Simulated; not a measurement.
Computed with DFT PBE, scalar-relativistic, plane waves, PAW. All cells share a 420 eV cutoff and Γ-centred k meshes spaced at most about 0.3 Å⁻¹ (2π included). No spin polarisation.

Temperature and zero-point effects are left out.

Task: Which of these relaxed structures of Be3N2 is the lowest in energy?
A.

```
Be N
1.0
    -4.30225    4.30225    4.30225
     4.30225   -4.30225    4.30225
     4.30225    4.30225   -4.30225
Be N
6 4
Direct
  0.62500 0.87500 0.75000
  0.87500 0.75000 0.62500
  0.75000 0.62500 0.87500
  0.25000 0.87500 0.62500
  0.62500 0.25000 0.87500
  0.87500 0.62500 0.25000
  0.75000 0.75000 0.75000
  0.50000 0.00000 0.75000
  0.00000 0.75000 0.50000
  0.75000 0.50000 0.00000
```

B.

```
Be N
1.0
     1.42420    0.82226    4.88432
    -1.42420    0.82226    4.88432
     0.00000   -1.64452    4.88432
Be N
3 2
Direct
  0.08007 0.08007 0.08007
  0.85140 0.85140 0.85140
  0.30959 0.30959 0.30959
  0.96479 0.96479 0.96479
  0.46071 0.46071 0.46071
```

C.

```
Be N
1.0
     2.72998    0.00000    0.00000
     0.00000    2.40936    3.61879
     0.00000   -2.40936    3.61879
Be N
3 2
Direct
  0.00000 0.07505 0.65636
  0.50000 0.14316 0.14316
  0.00000 0.65636 0.07505
  0.50000 0.90759 0.90759
  0.00000 0.25954 0.25954
```

D.

```
Be N
1.0
    -4.07595    4.07595    4.07595
     4.07595   -4.07595    4.07595
     4.07595    4.07595   -4.07595
Be N
24 16
Direct
  0.50586 0.76550 0.53177
  0.24036 0.76627 0.73450
  0.97409 0.96823 0.73373
  0.96823 0.73373 0.97409
  0.52591 0.25964 0.99414
  0.53177 0.50586 0.76550
  0.76550 0.53177 0.50586
  0.73450 0.24036 0.76627
  0.25964 0.99414 0.52591
  0.73373 0.97409 0.96823
  0.99414 0.52591 0.25964
  0.76627 0.73450 0.24036
  0.49414 0.23450 0.46823
  0.75964 0.23373 0.26550
  0.02591 0.03177 0.26627
  0.03177 0.26627 0.02591
  0.47409 0.74036 0.00586
  0.46823 0.49414 0.23450
  0.23450 0.46823 0.49414
  0.26550 0.75964 0.23373
  0.74036 0.00586 0.47409
  0.26627 0.02591 0.03177
  0.00586 0.47409 0.74036
  0.23373 0.26550 0.75964
  0.22904 0.75000 0.97904
  0.97904 0.22904 0.75000
  0.25000 0.52096 0.27096
  0.52096 0.27096 0.25000
  0.75000 0.97904 0.22904
  0.27096 0.25000 0.52096
  0.77096 0.25000 0.02096
  0.02096 0.77096 0.25000
  0.75000 0.47904 0.72904
  0.47904 0.72904 0.75000
  0.25000 0.02096 0.77096
  0.72904 0.75000 0.47904
  0.50000 0.00000 0.50000
  0.00000 0.50000 0.50000
  0.00000 0.00000 0.00000
  0.50000 0.50000 0.00000
```

Result: D. The next of these, B, lies 50 meV/atom higher. Forms: D Ia-3; B R3m; C Amm2; A I4_132. Counting N atoms around Be (those within 1.25 times the shortest such distance or 1.15 times the sum of covalent radii; a plus sign parts nearer from farther groups; a slash parts the counts of unlike sites): D has Be 4; B has Be 3/1+3/4; C has Be 3; A has Be 2. Origin: A and C, invented; B, invented, matching a Materials Project cell; D, reached from a Materials Project cell. Shaken at random and relaxed again, A came back.

Cells without such a test can be saddle points. Some types were kept out of the candidates beforehand, so the set may lack a known form.
